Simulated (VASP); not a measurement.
# WS2 (Tungstenite) (P6_3/mmc) in VASP: notebook

Aim: see how the results for WS2 (Tungstenite) move with the level of theory and the settings. Levels: LDA, rev-vdW-DF2, PBE+D3(BJ). Tasks: relaxation of cell and atoms.

Everything below comes from runs of VASP 6.6.1. Logs are shortened: lines on timing, memory, paths and dates and some standing lists are left out, and cuts for length are marked.

## 1. The structure

Symmetry: P6_3/mmc, No. 194, hexagonal system. Conventional cell: a = 3.180 Å, b = 3.180 Å, c = 12.500 Å, α = 90.00°, β = 90.00°, γ = 120.00°. W (site symmetry -6m2) is surrounded by 6 S at 2.41 Å. Around S (site symmetry 3m) lie 3 W at 2.41 Å.

## 2. Relaxation of cell and atoms, LDA

Contents of INCAR:

```
SYSTEM = WS2
PREC     = Accurate       ! precision mode
ENCUT    = 600            ! plane-wave cutoff, eV
EDIFF    = 1E-6           ! SCF threshold, eV
ISMEAR   = 0              ! smearing method
SIGMA    = 0.03           ! smearing width, eV
LREAL    = .False.        ! projectors in reciprocal space
LASPH    = .True.         ! aspherical terms in the spheres
NELM     = 80             ! most SCF steps
ALGO     = Normal         ! electronic algorithm
ISIF     = 3              ! what is computed and relaxed
LWAVE    = .False.        ! write WAVECAR
LCHARG   = .False.        ! write CHGCAR
GGA      = CA             ! functional
IBRION   = 2              ! ionic algorithm
NSW      = 90             ! ionic steps
EDIFFG   = -0.01          ! ionic threshold
KPAR     = 2
```

Contents of KPOINTS:

```
regular mesh
0
Gamma
  12 12 3
  0 0 0
```

Contents of POSCAR:

```
WS2
1.0
    3.1800000000      0.0000000000      0.0000000000
   -1.5900000000      2.7539607840      0.0000000000
    0.0000000000      0.0000000000     12.5000000000
W S
2 4
Direct
    0.3333333333      0.6666666667      0.2500000000
    0.6666666667      0.3333333333      0.7500000000
    0.3333333333      0.6666666667      0.6250000000
    0.6666666667      0.3333333333      0.1250000000
    0.3333333333      0.6666666667      0.8750000000
    0.6666666667      0.3333333333      0.3750000000
```

Potentials or basis: VASP PAW LDA potentials, release 64 (W_sv, S).

Command:

```bash
cat potpaw_LDA.64/W_sv/POTCAR potpaw_LDA.64/S/POTCAR > POTCAR
mpirun -np 2 vasp_std > vasp.out
```

OUTCAR:

```text
SYSTEM = WS2
   PREC = Accurate
   ENCUT = 600
   EDIFF = 1E-6
   ISMEAR = 0
   LREAL = .False.
   LASPH = .True.
   NELM = 80
   ISIF = 3
   GGA = CA
   IBRION = 2
   NSW = 90
   EDIFFG = -0.01

 ion  position               nearest neighbor table
   1  0.333  0.667  0.250-   4 2.41   6 2.41   4 2.41   6 2.41   4 2.41   6 2.41
   2  0.667  0.333  0.750-   3 2.41   5 2.41   3 2.41   5 2.41   3 2.41   5 2.41
   3  0.333  0.667  0.625-   2 2.41   2 2.41   2 2.41
   4  0.667  0.333  0.125-   1 2.41   1 2.41   1 2.41
   5  0.333  0.667  0.875-   2 2.41   2 2.41   2 2.41
   6  0.667  0.333  0.375-   1 2.41   1 2.41   1 2.41

  LATTYP: Found a hexagonal cell.
 ALAT       =     3.1800000000
 C/A-ratio  =     3.9308176101

  Lattice vectors:

 A1 = (   3.1800000000,   0.0000000000,   0.0000000000)
 A2 = (  -1.5900000000,   2.7539607840,   0.0000000000)
 A3 = (   0.0000000000,   0.0000000000,  12.5000000000)

Analysis of symmetry for initial positions (statically):
=====================================================================
 Subroutine PRICEL returns:
 Original cell was already a primitive cell.

 Routine SETGRP: Setting up the symmetry group for a
 hexagonal supercell.

 Subroutine GETGRP returns: Found 24 space group operations
 (whereof 12 operations were pure point group operations)
 out of a pool of 24 trial point group operations.

The static configuration has the point symmetry D_3d.
 The point group associated with its full space group is D_6h.

Analysis of symmetry for dynamics (positions and initial velocities):
=====================================================================
 Subroutine PRICEL returns:
 Original cell was already a primitive cell.

 Routine SETGRP: Setting up the symmetry group for a
 hexagonal supercell.

 Subroutine GETGRP returns: Found 24 space group operations
 (whereof 12 operations were pure point group operations)
 out of a pool of 24 trial point group operations.

The dynamic configuration has the point symmetry D_3d.
 The point group associated with its full space group is D_6h.

 Subroutine INISYM returns: Found 24 space group operations
 (whereof 12 operations are pure point group operations),
 and found     1 'primitive' translations

----------------------------------------------------------------------------------------

                                     Primitive cell

  volume of cell :     109.4699

  direct lattice vectors                    reciprocal lattice vectors
     3.180000000  0.000000000  0.000000000     0.314465409  0.181556688  0.000000000
    -1.590000000  2.753960784  0.000000000     0.000000000  0.363113377  0.000000000
     0.000000000  0.000000000 12.500000000     0.000000000  0.000000000  0.080000000

  length of vectors
     3.180000000  3.180000000 12.500000000     0.363113377  0.363113377  0.080000000

  position of ions in fractional coordinates (direct lattice)
     0.333333333  0.666666667  0.250000000
     0.666666667  0.333333333  0.750000000
     0.333333333  0.666666667  0.625000000
     0.666666667  0.333333333  0.125000000
     0.333333333  0.666666667  0.875000000
     0.666666667  0.333333333  0.375000000

  ion indices of the primitive-cell ions
   primitive index   ion index
                 1           1
                 2           2
                 3           3
                 4           4
                 5           5
                 6           6

----------------------------------------------------------------------------------------

 KPOINTS: regular mesh

Automatic generation of k-mesh.
 Grid dimensions read from file:
 generate k-points for:   12   12    3

 Generating k-lattice:

  Cartesian coordinates                     Fractional coordinates (reciprocal lattice)
     0.026205451  0.015129724  0.000000000     0.083333333  0.000000000  0.000000000
     0.000000000  0.030259448  0.000000000     0.000000000  0.083333333  0.000000000
     0.000000000  0.000000000  0.026666667     0.000000000  0.000000000  0.333333333

  Length of vectors
     0.030259448  0.030259448  0.026666667

  Shift w.r.t. Gamma in fractional coordinates (k-lattice)
     0.000000000  0.000000000  0.000000000

 Subroutine IBZKPT returns following result:
 ===========================================

 Found     38 irreducible k-points:

 Following reciprocal coordinates:
            Coordinates               Weight
  0.000000  0.000000  0.000000      1.000000
  0.083333 -0.000000  0.000000      6.000000
  0.166667 -0.000000  0.000000      6.000000
  0.250000 -0.000000  0.000000      6.000000
  0.333333 -0.000000  0.000000      6.000000
  0.416667 -0.000000  0.000000      6.000000
[... 16 lines left out ...]
  0.250000 -0.000000  0.333333     12.000000
  0.333333 -0.000000  0.333333     12.000000
 [... further k-points ...]
   k-points           NKPTS =     38   k-points in BZ     NKDIM =     38   number of bands    NBANDS=     31
   number of dos      NEDOS =    301   number of ions     NIONS =      6
   total plane-waves  NPLWV =  78400
   dimension x,y,z NGX =    28 NGY =   28 NGZ =  100
   dimension x,y,z NGXF=    56 NGYF=   56 NGZF=  200
   ions per type =               2   4
   NGX,Y,Z   is equivalent  to a cutoff of  14.64, 14.64, 13.30 a.u.
   NGXF,Y,Z  is equivalent  to a cutoff of  29.28, 29.28, 26.60 a.u.
 SYSTEM =  WS2
   PREC   = accura    normal or accurate (medium, high low for compatibility)
   ISTART =      0    job   : 0-new  1-cont  2-samecut
   ICHARG =      2    charge: 1-file 2-atom 10-const
   ISPIN  =      1    spin polarized calculation?
   LNONCOLLINEAR =      F non collinear calculations
   LSORBIT =      F    spin-orbit coupling
   LASPH  =      T    aspherical Exc in radial PAW
   ENCUT  =  600.0 eV  44.10 Ry    6.64 a.u.   6.35  6.35 24.97*2*pi/ulx,y,z
   NELM   =     80;   NELMIN=  2; NELMDL= -5     # of ELM steps
   EDIFF  = 0.1E-05   stopping-criterion for ELM
   LREAL  =      F    real-space projection
   EDIFFG = -.1E-01   stopping-criterion for IOM
   NSW    =     90    number of steps for IOM
   IBRION =      2    ionic relax: 0-MD 1-quasi-New 2-CG
   NFREE  =      1    steps in history (QN), initial steepest desc. (CG)
   ISIF   =      3    stress and relaxation
   ISYM   =      2    0-nonsym 1-usesym 2-fastsym
   POTIM  = 0.5000    time-step for ionic-motion
   TEBEG  =    0.0;   TEEND  =   0.0 temperature during run
   PSTRESS=    0.0 pullay stress
   NELECT =      52.0000    total number of electrons
   NUPDOWN=      -1.0000    fix difference up-down
   EMIN   =  10.00;   EMAX   =-10.00  energy-range for DOS
   EFERMI =   0.00;   METHOD = LEGACY
   ISMEAR =     0;   SIGMA  =   0.03  broadening in eV -4-tet -1-fermi 0-gaus
   EFERMI_NEDOS =   21; number of points for ismear=-14 and -15
   IALGO  =     38    algorithm
   IMIX   =      4    mixing-type and parameters
     AMIX     =   0.40;   BMIX     =  1.00
     AMIX_MAG =   1.60;   BMIX_MAG =  1.00
  volume/ion in A,a.u.               =      18.24       123.12
  Fermi-wavevector in a.u.,A,eV,Ry     =   1.277353  2.413847 22.199688  1.631631
  Thomas-Fermi vector in A             =   2.409958
   LORBIT       =      0    0 simple, 1 ext, 2 COOP (PROOUT), +10 PAW based schemes
   GGA     = CA    functional components
   LHFCALC =     F    Hartree Fock is set to
   AEXX    =    0.0000 exact exchange contribution
   IVDW    =     0    specifies the selected vdW correction
   LEPSILON=     F    determine dielectric tensor
   LRPA    =     F    only Hartree local field effects (RPA)
 conjugate gradient relaxation of ions
 non-spin polarized calculation
 Gauss-broadening in eV      SIGMA  =   0.03
  energy-cutoff  :      600.00
  volume of cell :      109.47
 maximum number of plane-waves:      3677
 NGX is ok and might be reduce to    28
   NGX = 13   NGY = 13   NGZ = 49

--------------------------------------- Ionic step        1  -------------------------------------------

 number of electron      51.9999998 magnetization

 Free energy of the ion-electron system (eV)
  ---------------------------------------------------
  ext. energy  EPLUGINS =         0.00000000
  ---------------------------------------------------
  free energy    TOTEN  =       -52.45339583 eV

  energy without entropy =      -52.45339583  energy(sigma->0) =      -52.45339583

------------------------ aborting loop because EDIFF is reached ----------------------------------------

  FORCE on cell =-STRESS in cart. coord.  units (eV):
  Direction    XX          YY          ZZ          XY          YZ          ZX
  --------------------------------------------------------------------------------------
  -------------------------------------------------------------------------------------
  Total       -4.0098141     -4.0098141     -2.7199585      0.0000000      0.0000000      0.0000000
  in kB      -58.6867338    -58.6867337    -39.8086976      0.0000000      0.0000000      0.0000000
  external PRESSURE =     -52.3940550 kB  Pullay stress =       0.0000000 kB
[... 101 lines left out ...]
  FREE ENERGIE OF THE ION-ELECTRON SYSTEM (eV)
  ---------------------------------------------------
  free  energy   TOTEN  =       -52.5102333919 eV

  energy  without entropy=      -52.5102333919  energy(sigma->0) =      -52.51023339

[... ionic steps 4 to 11 ...]

--------------------------------------- Ionic step       12  -------------------------------------------

 number of electron      52.0000001 magnetization

------------------------ aborting loop because EDIFF is reached ----------------------------------------

  FORCE on cell =-STRESS in cart. coord.  units (eV):
  Direction    XX          YY          ZZ          XY          YZ          ZX
  --------------------------------------------------------------------------------------
  -------------------------------------------------------------------------------------
  Total       -0.0900703     -0.0900703      0.0504581     -0.0000000     -0.0000000      0.0000000
  in kB       -1.3978463     -1.3978463      0.7830842     -0.0000000     -0.0000000      0.0000000
  external PRESSURE =      -0.6708694 kB  Pullay stress =       0.0000000 kB
[... 65 lines left out ...]
  energy  without entropy=      -52.5283474066  energy(sigma->0) =      -52.52834741

--------------------------------------- Ionic step       14  -------------------------------------------

 number of electron      52.0000001 magnetization

 Free energy of the ion-electron system (eV)
  ---------------------------------------------------
  ext. energy  EPLUGINS =         0.00000000
  ---------------------------------------------------
  free energy    TOTEN  =       -52.52894749 eV

  energy without entropy =      -52.52894749  energy(sigma->0) =      -52.52894749

 E-fermi :   7.9698     XC(G=0): -11.4132

 val. band max:        7.7568598669   @ k =   0.0000   0.0000   0.0000
 cond. band min:       8.6067082000   @ k =   0.1667   0.1667   0.0000
 fundamental gap:      0.8498483331
 Fermi energy:         7.9698454990

 k-point     1 :       0.0000    0.0000    0.0000
  band No.  band energies     occupation
      1     -66.4009      2.00000
      2     -66.4009      2.00000
      3     -30.9596      2.00000
      4     -30.9595      2.00000
      5     -30.7424      2.00000
      6     -30.7424      2.00000
[... 805 lines left out ...]
     30       9.9064      0.00000
     31      10.7973      0.00000

 [... further k-points ...]

------------------------ aborting loop because EDIFF is reached ----------------------------------------

  FORCE on cell =-STRESS in cart. coord.  units (eV):
  Direction    XX          YY          ZZ          XY          YZ          ZX
  --------------------------------------------------------------------------------------
  -------------------------------------------------------------------------------------
  Total        0.0083368      0.0083368      0.0345830     -0.0000000     -0.0000000      0.0000000
  in kB        0.1295207      0.1295207      0.5372799     -0.0000000     -0.0000000      0.0000000
  external PRESSURE =       0.2654404 kB  Pullay stress =       0.0000000 kB
[... 21 lines left out ...]
  FREE ENERGIE OF THE ION-ELECTRON SYSTEM (eV)
  ---------------------------------------------------
  free  energy   TOTEN  =       -52.5289474895 eV

  energy  without entropy=      -52.5289474895  energy(sigma->0) =      -52.52894749

 reached required accuracy - stopping structural energy minimisation
```

It took 5.8 min on 2 MPI ranks of AMD EPYC 9R45 (Zen 5), shared host; peak memory 0.28 GiB.

Results:

```yaml
Free_energy: -52.5289 eV
Relaxed_volume: 17.19 Å³/atom
Relaxed_cell: a = 3.130 Å, b = 3.130 Å, c = 12.157 Å, α = 90.00°, β = 90.00°, γ = 120.00°
Space_group_after_relaxing_to_0.05_Å: P6_3/mmc (No. 194)
Energy_gained_by_relaxing: 12.6 meV/atom
Ionic_steps: 14
Pressure_after_relaxing: 0.0 GPa
Largest_force_after_relaxing: 0.004 eV/Å
Band_gap_on_the_k_mesh: 0.85 eV, indirect (least direct gap 1.88 eV)
```

Forces on the atoms (eV/Å):
```
W    0.000  0.000  0.000
W    0.000  0.000  0.000
S    0.000  0.000 -0.004
S    0.000  0.000 -0.004
S    0.000  0.000  0.004
S    0.000  0.000  0.004
```

Step by step:
```
step  energy change (eV)  largest force (eV/Å)  pressure (GPa)  volume (Å³)
   1              0.0000                0.3130           -5.24       109.47
   2              0.2000                1.6105           12.81       100.28
   3             -0.0568                0.2463           -0.21       106.42
   4             -0.0569                0.2579           -0.10       106.36
   5             -0.0666                0.0308           -0.10       105.62
   6             -0.0667                0.0557           -0.09       105.70
   7             -0.0678                0.0515           -0.11       105.53
   8             -0.0708                0.0392           -0.14       105.02
   9             -0.0747                0.0154           -0.14       103.98
  10             -0.0718                0.0339            0.02       101.91
  11             -0.0755                0.0121           -0.07       103.41
  12             -0.0755                0.0074           -0.07       103.24
  13             -0.0750                0.0064            0.36       102.77
  14             -0.0756                0.0042            0.03       103.13
```

Final structure:
```
W S
1.0
     3.12974    0.00000    0.00000
    -1.56487    2.71043    0.00000
     0.00000    0.00000   12.15697
W S
2 4
Direct
  0.33333 0.66667 0.25000
  0.66667 0.33333 0.75000
  0.33333 0.66667 0.62143
  0.66667 0.33333 0.12143
  0.33333 0.66667 0.87857
  0.66667 0.33333 0.37857
```

Caveat: spin-orbit coupling is left out, which moves the levels of the heavy elements; an odd mesh through Γ misses points on the zone boundary, where band edges often lie.

[end of part 1 of 3]
